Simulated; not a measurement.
# VS₂ (P-3m1): electronic heat capacity and spin susceptibility from the density of states

The calculation used DFT PBE+D3(BJ), scalar-relativistic, plane waves, PAW.

Plane waves to 420 eV, a k mesh through Γ of 18×18×8 on the computed 3-atom cell and Gaussian smearing (0.10 eV); no spin polarisation.

Relaxed cell: P-3m1, a = 3.140 Å, b = 3.140 Å, c = 5.605 Å, α = 90.00°, β = 90.00°, γ = 120.00°, 3 atoms in the primitive cell.

The density of states at the Fermi level is 2.153 states/eV in the cell of 3 atoms (1 formula unit; both spins, tetrahedra on a 27×27×12 mesh).

Q: What Sommerfeld coefficient and Pauli susceptibility does this give?

A: Per formula unit N(E_F) = 2.153 states/eV. γ = (π²/3) k_B² N(E_F) N_A = 2.357 mJ/(mol K²) per state/eV, so γ = 5.1 mJ/(mol K²), a mole of formula units. χ_P = μ_B² N(E_F) N_A = 3.23×10⁻⁵ emu/mol per state/eV gives 7.0×10⁻⁵ emu/mol. This is the bare band result: a measured γ of the same phase is as a rule larger by a factor 1 + λ from phonons and spin fluctuations, the spin part of χ is larger by the Stoner factor, and a measured χ also holds orbital and core terms. N(E_F) at one energy is sensitive to the mesh where the density of states has sharp peaks.

Spin polarisation was left out, and a magnetic state may lie lower.

A ferromagnetic start lost its moments in a first run, so spin was left out; other magnetic orders weren't tried.

Cost: 1 run of about 1 core-minutes, on Arm Neoverse V2 (shared hosts).